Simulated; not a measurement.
Calculated gradients and hyperfine constants around a point defect for SnO2 with nitrogen replacing O

Defect: nitrogen replacing O, neutral cell, 24 atoms; a supercell of SnO2 (rutile type, P4_2/mnm) built from a measured structure from the Crystallography Open Database (COD), with the ions relaxed around the defect (PBE).

Space group Fmm2 (No. 42); a = 6.3730, b = 13.4011, c = 13.4011 Å.

```csv
site,Wyckoff,site symmetry,x,y,z
Sn1,4a,mm2,0.0000,0.0000,0.0029
Sn2,4a,mm2,0.5000,0.0000,0.9984
Sn3,8c,m..,0.0000,0.7493,0.7497
Sn5,8d,.m.,0.7498,0.0000,0.7489
Sn7,8b,..2,0.7500,0.2500,0.0000
N,4a,mm2,0.0000,0.0000,0.8489
O10,4a,mm2,0.5000,0.0000,0.8464
O11,8c,m..,0.0000,0.7487,0.5973
O13,16e,1,0.7510,0.8470,0.7497
O15,16e,1,0.7491,0.0978,0.0011
O17,4a,mm2,0.0000,0.0000,0.6505
O18,4a,mm2,0.5000,0.0000,0.6533
O19,8c,m..,0.5000,0.7493,0.9024
```

One atom of each set is listed; the run and its k-mesh use a cell of 24 atoms with edges of 7.42, 7.42, 7.42 Å.

All values are calculated (DFT, PBE, plane waves and PAW, scalar-relativistic, collinear spin, 420 eV cutoff, Γ-centred 4×4×4 k-points, Fermi–Dirac smearing 0.01 eV), not measured. Start moments as typed (μB): 1 on each N, none on the rest.

Conventions: |V_zz| ≥ |V_yy| ≥ |V_xx|, η = (V_xx − V_yy)/V_zz, C_Q = eQV_zz/h.

Moments used: Q(14N) = 20.44 mb; Q(17O) = -25.58 mb. A dash for C_Q marks nuclei without such a moment.

A_iso = (2μ₀/3) g_e μB g_N μN ρ_s(0)/(2S h), the Fermi-contact part, from the all-electron spin density at the nucleus; none is given for heavy atoms that carry spin.

The last gradient column comes from a run on the pure host: its own cell of 6 atoms at the same lattice, PBE, 7×7×10 k-points, ions relaxed with PBE. Small differences can come from the two k-meshes. Its pressure is 11 GPa.

**Question.** List the sites by distance from the defect with their parameters.

**Answer.** The cell carries 1 unpaired electron (S = 1/2).

| site | atoms alike | distance (Å) | to the next image (Å) | V_zz (10²¹ V/m²) | η | C_Q (MHz) | V_zz (η) in the pure host | m (μB) | A_iso (MHz) |
| --- | --- | --- | --- | --- | --- | --- | --- | --- | --- |
| N | 1 | 0.00 | 6.37 | 7.56 | 0.16 | 3.73 | O -10.59 (0.14) | 0.66 | 22.6 (14N) |
| Sn1 | 1 | 2.06 | 5.63 | 9.66 | 0.88 | – | 5.70 (0.53) | 0.00 | 270.9 (119Sn) |
| Sn5 | 2 | 2.08 | 4.96 | -7.79 | 0.34 | – | 5.70 (0.53) | 0.00 | 287.0 (119Sn) |
| O17 | 1 | 2.66 | 5.15 | -9.73 | 0.08 | 6.02 | -10.59 (0.14) | 0.01 | 4.3 (17O) |
| O15 | 4 | 2.90 | 5.10 | -10.15 | 0.19 | 6.28 | -10.59 (0.14) | 0.01 | -0.2 (17O) |
| O13 | 4 | 2.91 | 5.09 | -10.21 | 0.09 | 6.31 | -10.59 (0.14) | 0.02 | -1.8 (17O) |
| O10 | 1 | 3.19 | 3.19 | -9.99 | 0.29 | 6.18 | -10.59 (0.14) | 0.00 | 3.2 (17O) |
| O19 | 2 | 3.42 | 4.69 | -10.39 | 0.15 | 6.43 | -10.59 (0.14) | 0.00 | 1.0 (17O) |
| Sn3 | 2 | 3.61 | 4.80 | 6.00 | 0.51 | – | 5.70 (0.53) | 0.00 | 11.2 (119Sn) |
| Sn2 | 1 | 3.76 | 3.76 | 6.17 | 0.08 | – | 5.70 (0.53) | 0.00 | 41.1 (119Sn) |
| O18 | 1 | 4.08 | 4.13 | -10.31 | 0.14 | 6.38 | -10.59 (0.14) | 0.00 | -1.1 (17O) |
| Sn7 | 2 | 4.23 | 4.23 | 6.12 | 0.24 | – | 5.70 (0.53) | 0.00 | 18.6 (119Sn) |
| O11 | 2 | 4.71 | 4.77 | -10.58 | 0.17 | 6.54 | -10.59 (0.14) | 0.00 | -0.6 (17O) |

Against the pure host, among the host's own atoms, the gradient tensor moves most on Sn1 at 2.06 Å, by 7.75 along its most changed direction (V_zz from 5.70 to 9.66); on O11, the farthest listed (4.71 Å), it moves by 0.21. On Sn5 the largest value lies along another axis than in the host, so the two V_zz can't be compared directly.

The impurity has 3 Sn at 2.06–2.08 Å.

The defect repeats with the cell of 24 atoms, so it feels its images. O10, Sn2, O18, Sn7 and O11 lie about as near to a second image as to the first, so V_zz and η there (zeros too) aren't those beside a lone defect. The relaxation keeps the site symmetry mm2 of the start, so the impurity can move only along its axis; a start off the site could end lower. Without spin–orbit coupling (the program notes it for Sn) the gradients can shift by some per cent, and by up to a factor of two as the program warns. The cell keeps the host's lattice, and with the defect in it the PBE pressure is 13 GPa. Where η is near 1 the sign of V_zz means little. Semilocal functionals spread defect spins too far and underestimate core polarisation.

Cost: of two timed runs behind this (inputs of 6 to 24 atoms), the shorter needed 38 s of wall time and the longer 2.6 min, on 1 to 4 threads of Arm Neoverse N1 or Arm Neoverse V2. Launch command of the longer: `dft run input.yaml --threads 4 --pin off --max-ram 8192MiB --backend cpu --events-out ev --progress --plain --runs-dir out`. The machines were shared with other jobs. The program was a development build.
